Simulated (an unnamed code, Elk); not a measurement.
Files that Elk wrote for CsH, in atomic units. All numbers below come from DFT, PBE, all-electron APW+lo, Dirac cores, scalar-relativistic bands in Elk 11.2.3 with local patches.

```xyz
2
Lattice="0.0000 3.1880 3.1880 3.1880 0.0000 3.1880 3.1880 3.1880 0.0000" Properties=species:S:1:pos:R:3 pbc="T T T"
Cs    0.0000    0.0000    0.0000
H     3.1880    3.1880    3.1880
```

The cell is COD entry 9008622, as deposited and not checked against the literature; nothing was relaxed.

The runs use a Γ-centred 8×8×8 k mesh, Fermi–Dirac smearing of 0.0272 eV, R·Kmax = 8 on the mean sphere radius, lmax = 10, no spin polarisation; Elk's stock basis has no local orbital for empty d or f shells, so empty levels can lie too high; the unnamed code's LAPW agrees with Elk's plain run of this crystal within 0.15 eV in the gap (where the two part, Elk's levels and gaps are left out).

EVALCORE.OUT

```
Species :    1 (Cs), atom :    1
 n =  1, l =  0, k =  1 :   -1314.321817    
 n =  2, l =  0, k =  1 :   -205.8508528    
 n =  2, l =  1, k =  1 :   -193.6334783    
 n =  2, l =  1, k =  2 :   -180.6871628    
 n =  3, l =  0, k =  1 :   -42.56888602    
 n =  3, l =  1, k =  1 :   -37.46748629    
 n =  3, l =  1, k =  2 :   -34.98627934    
 n =  3, l =  2, k =  2 :   -26.02722201    
 n =  3, l =  2, k =  3 :   -25.50045712    
 n =  4, l =  0, k =  1 :   -7.797633156    
 n =  4, l =  1, k =  1 :   -5.967142074    
 n =  4, l =  1, k =  2 :   -5.461067725    
Species :    2 (H), atom :    1
```

LINENGY.OUT

```
Species : 1 (Cs), atom : 1
 APW functions :
  l = 0, energy derivative = 0 :   0.1500000000    
  l = 1, energy derivative = 0 :   0.1500000000    
  l = 2, energy derivative = 0 :   0.1500000000    
  l = 3, energy derivative = 0 :   0.1500000000    
  l = 4, energy derivative = 0 :   0.1500000000    
  l = 5, energy derivative = 0 :   0.1500000000    
  l = 6, energy derivative = 0 :   0.1500000000    
  l = 7, energy derivative = 0 :   0.1500000000    
  l = 8, energy derivative = 0 :   0.1500000000    
  l = 9, energy derivative = 0 :   0.1500000000    
  l = 10, energy derivative = 0 :   0.1500000000    
 local-orbital functions :
  l.o. = 1, l = 0, energy derivative = 0 :   0.1500000000    
  l.o. = 1, l = 0, energy derivative = 1 :   0.1500000000    
  l.o. = 2, l = 1, energy derivative = 0 :   0.1500000000    
  l.o. = 2, l = 1, energy derivative = 1 :   0.1500000000    
  l.o. = 3, l = 2, energy derivative = 0 :   0.1500000000    
  l.o. = 3, l = 2, energy derivative = 1 :   0.1500000000    
  l.o. = 4, l = 2, energy derivative = 0 :   0.1500000000    
  l.o. = 4, l = 2, energy derivative = 0 :   -2.434918030    
  l.o. = 5, l = 0, energy derivative = 0 :   0.1500000000    
  l.o. = 5, l = 0, energy derivative = 0 :  -0.6692279963    
  l.o. = 6, l = 1, energy derivative = 0 :   0.1500000000    
  l.o. = 6, l = 1, energy derivative = 0 :  -0.1181194194    
Species : 2 (H), atom : 1
 APW functions :
  l = 0, energy derivative = 0 :   0.1500000000    
  l = 1, energy derivative = 0 :   0.1500000000    
  l = 2, energy derivative = 0 :   0.1500000000    
  l = 3, energy derivative = 0 :   0.1500000000    
  l = 4, energy derivative = 0 :   0.1500000000    
  l = 5, energy derivative = 0 :   0.1500000000    
  l = 6, energy derivative = 0 :   0.1500000000    
  l = 7, energy derivative = 0 :   0.1500000000    
  l = 8, energy derivative = 0 :   0.1500000000    
  l = 9, energy derivative = 0 :   0.1500000000    
  l = 10, energy derivative = 0 :   0.1500000000    
 local-orbital functions :
  l.o. = 1, l = 0, energy derivative = 0 :   0.1500000000    
  l.o. = 1, l = 0, energy derivative = 1 :   0.1500000000    
  l.o. = 2, l = 1, energy derivative = 0 :   0.1500000000    
  l.o. = 2, l = 1, energy derivative = 1 :   0.1500000000    
  l.o. = 3, l = 0, energy derivative = 0 :   0.1500000000    
  l.o. = 3, l = 0, energy derivative = 1 :   0.1500000000    
  l.o. = 3, l = 0, energy derivative = 2 :   0.1500000000    
  l.o. = 4, l = 1, energy derivative = 0 :   0.1500000000    
  l.o. = 4, l = 1, energy derivative = 1 :   0.1500000000    
  l.o. = 4, l = 1, energy derivative = 2 :   0.1500000000
```

(1) The reference level, the valence-band top, lies at 0.09172 Ha. How far below it, in eV, is the 4p1/2 level of the first atom?

## Answers

(1) 164.87 eV.

Wall time of the runs with 2 atoms in the input: unnamed code, 8.9 s on one thread of Arm Neoverse V1. Some hosts were shared with other jobs. The unnamed code was a development build.
